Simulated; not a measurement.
## CoCN: what changed settings do

The reference input for the program (plane-wave DFT with PAW):

```yaml
crystal:
  lattice:
    - [1.40198823, 0.809438282, 3.6070378002]
    - [-1.40198823, 0.809438282, 3.6070378002]
    - [0.0, -1.618876564, 3.6070378002]
  atoms:
    - { symbol: Co, position: [0.997495, 0.997495, 0.997495], spin: 3.0 }
    - { symbol: C, position: [0.55512233, 0.55512233, 0.55512233] }
    - { symbol: "N", position: [0.438166, 0.438166, 0.438166] }
basis:
  ecutwfc: 420
kpoints:
  mp_grid: { grid: [6, 6, 6] }
hamiltonian:
  xc: pbe
scf:
  occupations: { method: gaussian, width: 0.1 }
  lower_state_search: "off"
output:
  forces: true
  stress: true
  eigenvalues: true
  populations: true
magnetization:
  spin_polarized: true
```

Command:

```bash
dft run input.yaml --threads 1 --pin off --max-ram 1331MiB --backend cpu --events-out ev --progress --plain --runs-dir out
```

The run converges in 21 SCF iterations on 32 irreducible k-points: pressure -0.79 GPa, largest force 0.164 eV/Å, no gap, cell moment 0.00 μB. It warns that the starting moments were lost.

The inputs are trials, many of them unsound on purpose. Their numbers show the effect of the settings and aren't properties of the material. Each trial's input is given as a difference from the reference's; energies are extrapolated to zero smearing where there is one, and pressure is positive in compression.

**Question.** Trial 1:

```diff
 crystal:
   lattice:
-    - [1.40198823, 0.809438282, 3.6070378002]
-    - [-1.40198823, 0.809438282, 3.6070378002]
-    - [0.0, -1.618876564, 3.6070378002]
+    - [1.5379268461, 0.8879224786, 3.9567809123]
+    - [-1.5379268461, 0.8879224786, 3.9567809123]
+    - [0.0, -1.7758449572, 3.9567809123]
   atoms:
-    - { symbol: Co, position: [0.997495, 0.997495, 0.997495], spin: 3.0 }
+    - { symbol: Co, position: [0.997495, 0.997495, 0.997495] }
 basis:
-  ecutwfc: 420
+  ecutwfc: 0
+  ecutrho_ratio: 4
 hamiltonian:
+  dispersion: rvv10
 scf:
-  occupations: { method: gaussian, width: 0.1 }
-  lower_state_search: "off"
+  occupations: { method: fermi_dirac, width: "0.02 Ry" }
+  convergence: { dr2_threshold: "1e-5 eV" }
+  max_iter: 55
 output:
-  populations: true
-magnetization:
-  spin_polarized: true
```

What does the program give?

**Answer.** The program refuses the input:

```text
Error: inconsistent input (hamiltonian.dispersion, hamiltonian.xc): `dispersion: rvv10` has no transferable b for PBE exchange — Sabatini et al. (2013) fitted b=6.3 to rPW86, and the PBE refits of Peng & Perdew (2017) are task-dependent (b=6.6 S22 / b=10.0 layered). Use `xc: {exchange: rpw86 …
```

Next try, with these keys changed back:

```diff
 hamiltonian:
-  dispersion: rvv10
```

The program refuses the input:

```text
Error: invalid value for `basis.ecutwfc`: must be finite and > 0; got 0 eV
```

Next try, with these keys changed back:

```diff
 basis:
-  ecutwfc: 0
+  ecutwfc: 420
```

The run converges in 6 SCF iterations on 32 irreducible k-points: energy 459 meV per atom above the reference (the smearing is far too wide for the extrapolation to zero width), pressure -40.35 GPa, largest force 4.110 eV/Å, no gap. It warns that the SCF threshold is loose for the forces; that the SCF threshold is loose for the stress.

**Question.** Trial 2:

```diff
 crystal:
   atoms:
-    - { symbol: Co, position: [0.997495, 0.997495, 0.997495], spin: 3.0 }
+    - { symbol: Co, position: [0.997495, 0.997495, 0.997495] }
 kpoints:
-  mp_grid: { grid: [6, 6, 6] }
+  mp_grid: { kspacing: 0.66 }
 scf:
-  lower_state_search: "off"
+  mixing: { ndim: 2, globalisation: backtrack }
+  initial_density: { chi_scale: 0, normalization: atom }
+  max_iter: 69
 output:
-  populations: true
+  dos: {}
-magnetization:
-  spin_polarized: true
```

What happens?

**Answer.** The run converges in 12 SCF iterations on 19 irreducible k-points: energy 5.14 meV per atom below the reference, pressure -1.06 GPa, largest force 0.269 eV/Å, no gap.

**Question.** Trial 3:

```diff
 crystal:
   atoms:
-    - { symbol: Co, position: [0.997495, 0.997495, 0.997495], spin: 3.0 }
+    - { symbol: Co, position: [0.997495, 0.997495, 0.997495] }
 basis:
-  ecutwfc: 420
+  ecutwfc: "8 Ha"
 scf:
-  lower_state_search: "off"
+  max_iter: 60
 output:
-  populations: true
-magnetization:
-  spin_polarized: true
```

What does the program give?

**Answer.** The run converges in 8 SCF iterations on 32 irreducible k-points: energy 5.00 eV per atom above the reference, pressure 3.96 GPa (unreliable at so low a cutoff), largest force 0.155 eV/Å (unreliable too), no gap. It warns that the cutoff lies under the recommended one, 420 eV for these potentials.

**Question.** Trial 4:

```diff
 crystal:
   atoms:
-    - { symbol: Co, position: [0.997495, 0.997495, 0.997495], spin: 3.0 }
+    - { symbol: Co, position: [0.997495, 0.997495, 0.997495] }
 kpoints:
-  mp_grid: { grid: [6, 6, 6] }
+  mp_grid: { kspacing: 1.4 }
 scf:
-  lower_state_search: "off"
+  algorithm: direct_min
+  max_iter: 30
+  convergence: { dr2_threshold: "1e-9 eV" }
 output:
-  populations: true
-magnetization:
-  spin_polarized: true
```

How does this run end?

**Answer.** The run converges in 7 SCF iterations on 4 irreducible k-points: energy 164 meV per atom above the reference, pressure 1.52 GPa, largest force 2.348 eV/Å, no gap. It warns that the SCF threshold is loose for the stress.

**Question.** Trial 5:

```diff
 crystal:
   atoms:
-    - { symbol: Co, position: [0.997495, 0.997495, 0.997495], spin: 3.0 }
+    - { symbol: Co, position: [0.997495, 0.997495, 0.997495] }
 kpoints:
-  mp_grid: { grid: [6, 6, 6] }
+  mp_grid: { grid: [3, 3, 3] }
 hamiltonian:
+  dispersion: none
 scf:
-  lower_state_search: "off"
+  mixing: { beta: 0.54, ndim: 20 }
+  initial_density: { chi_scale: 0, normalization: atom }
+  max_iter: 88
 output:
-  populations: true
-magnetization:
-  spin_polarized: true
```

What does the program give?

**Answer.** The run converges in 11 SCF iterations on 6 irreducible k-points: pressure 2.48 GPa, largest force 0.777 eV/Å, no gap.

**Question.** Trial 6:

```diff
 crystal:
   atoms:
-    - { symbol: Co, position: [0.997495, 0.997495, 0.997495], spin: 3.0 }
+    - { symbol: Co, position: [0.997495, 0.997495, 0.997495] }
 basis:
-  ecutwfc: 420
+  ecutwfc: "40 Ry"
 kpoints:
-  mp_grid: { grid: [6, 6, 6] }
+  mp_grid: { grid: [3, 1, 2] }
 scf:
-  lower_state_search: "off"
 output:
-  populations: true
+  efg: {}
-magnetization:
-  spin_polarized: true
```

What does the program give?

**Answer.** The run converges in 9 SCF iterations on 4 irreducible k-points: energy 78.7 meV per atom above the reference, pressure 4.48 GPa, largest force 1.316 eV/Å, no gap. It warns that the mesh lowers the symmetry.

Time and hardware: 7 of the runs behind this (PBE single point; inputs of 3 atoms) needed 1.8 to 11 s of wall time each (median 3.2 s), on one thread (processor not recorded). The program was a development build.
